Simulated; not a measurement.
## GaP at 9 GPa: from Born charge to LO–TO splitting and polaron coupling

All numbers below come from an electronic-structure code, DFT PBE, scalar-relativistic, plane waves, PAW. Plane waves to 420 eV; Γ-centred k mesh 10×10×10; fixed occupations. No spin polarisation. Phonons by linear response, acoustic sum rule imposed.

The cell, relaxed at 9 GPa:
Space group F-43m (No. 216). a = 5.335 Å, b = 5.335 Å, c = 5.335 Å, α = 90.00°, β = 90.00°, γ = 90.00°
```
atom site symmetry x y z
  Ga    4a      -43m  0.0000  0.0000  0.0000
   P    4c      -43m  0.2500  0.2500  0.2500
```

 The run warned that the force constants aren't converged on this k mesh, so the frequencies and all that is formed from them are rough.

Linear response gives ν_TO = 386.4 cm⁻¹, Born charges ±2.044 e (positive on Ga) and ε∞ = 9.995. The primitive cell holds 37.963 Å³, and the masses are 69.723 and 30.974 amu.

Task: Find ν_LO and the static dielectric constant.

Result: The long-wave field adds a restoring force: ω_LO² − ω_TO² = Z*²e²/(ε_vac ε∞ μV). In these units ν_LO² − ν_TO² = 4.92064×10⁷ Z*²/(μ V ε∞) cm⁻², with μ = m₁m₂/(m₁ + m₂) = 21.446 amu: 25271 cm⁻². So ν_LO = √(386.4² + 25271) = 417.8 cm⁻¹, and the run gives 417.8. Lyddane–Sachs–Teller then gives ε0 = ε∞ (ν_LO/ν_TO)² = 11.69, against 11.69 in the run (it forms both from the same three quantities, so the match checks the arithmetic only). Between ν_TO and ν_LO the dielectric function is negative and an undamped crystal reflects fully: a reststrahlen band from 23.9 to 25.9 μm.

Task: What do the Clausius–Mossotti polarisability and the Szigeti charge come to?

Result: With the Lorentz local field, α = (3V/4π)(ε∞ − 1)/(ε∞ + 2) = 6.80 Å³ for the pair, and e_S = 3Z*/(ε∞ + 2) = 0.51 e. The Born charge includes the electrons' response to the dipole's own local field, and e_S takes that enhancement out. The Lorentz field assumes point-like polarisable ions, a poor picture once ε∞ is this large, since the electron clouds then overlap or are shared, so both numbers are formal here.

Task: How strongly does a slow electron couple to the LO mode?

Result: For one isotropic parabolic band, Fröhlich's constant is α_F = (1/ε∞ − 1/ε0) √(m* Ry/ħω_LO), with Ry = 13.606 eV, ħω_LO = 51.8 meV and m* in free-electron masses: α_F = 0.0145 × 16.21 × √m* = 0.23 √m*. The band mass isn't part of this run; for m* = 0.1, 0.3 and 1 it gives 0.07, 0.13, 0.23. In weak coupling the polaron lies α_F ħω_LO below the band edge (7 meV at m* = 0.3) with a mass m*(1 + α_F/6); past α_F of about 5 or 6 that expansion fails. A semilocal functional's ε∞ tends to be too large, which taken alone lowers α_F.

Cost: 1 run of about 2.3 core-minutes, on Intel Xeon Processor @ 2.50GHz (Skylake/Cascade Lake) (shared hosts).

The numbers describe a polar but largely covalent semiconductor, in which the electrons do most of the screening and the lattice adds only a modest share. Ga and P differ little in electronegativity and share sp³ bonds, so the Born charge of 2.044 e measures mainly how bond charge shifts as the sublattices move, not a static ionic charge. The large ε∞ then weakens the long-range field that this displacement sets up, which keeps the LO–TO splitting moderate. The difference of the squared frequencies depends on the Born charge, ε∞, mass and volume but not on the short-range force constant. An error in that constant would therefore move both modes together, and would alter ε0 through the lattice term.

The small lattice share of the screening also suggests weak Fröhlich coupling for ordinary band masses. For electrons in GaP this is only a scale, since the conduction minima lie near X and are strongly anisotropic, and intervalley and deformation-potential scattering lie outside the estimate.
